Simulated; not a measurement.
Two states of CuMoO4

```xyz
12
Lattice="4.6901 0.0000 0.0000 -0.2149 4.8194 0.0000 -0.9099 0.0642 5.7341" Properties=species:S:1:pos:R:3 pbc="T T T"
O     3.2246    2.7897    2.1692
O     0.3408    2.0940    3.5649
Mo   -0.1820    1.2570    1.8628
Mo    3.7473    3.6266    3.8713
O     0.4590    4.6190    2.3252
O     3.1063    0.2647    3.4089
Cu    1.4756    1.2304    4.8419
Cu    2.0897    3.6533    0.8922
O     0.9453    2.0731    0.8400
O     2.6200    2.8106    4.8941
O     3.3144    0.4941    0.6950
O     0.2510    4.3896    5.0391
```

Single point with PBE, with U_eff = 2.67 eV on Cu d (all-electron-ortho-atomic projectors). Cutoff 420 eV, PAW datasets, 4×4×3 (shifted by 0.5, 0, 0 steps) k mesh, fermi-dirac filling (width 0.1 eV).

State A: Cu7 up, Cu8 up (collinear spin). State B: Cu7 up, Cu8 down (collinear spin).

Problem. Compare the two self-consistent states.

Solution. State B is lower by 4.2 meV an atom at zero smearing.

```
state  free energy (meV/atom)  largest moment in a small sphere (μB)  net moment (μB/cell)  gap on mesh (eV)  pressure (GPa)  largest force (eV/Å)
    A                     4.0                                   0.64                  1.99              0.70            13.9                  1.27
    B                     0.0                                   0.61                  0.00              1.15            13.9                  1.31
```

Origin: a database entry at a rescaled volume. Caveats: an odd or shifted mesh can miss the band edges, so this level's true gap may be smaller; atoms or cell far from equilibrium.

Run times: of two timed runs behind this (inputs of 12 atoms), the shorter took 27 s of wall time and the longer 44 s, on 2 threads (processor not recorded). The program was a development build.
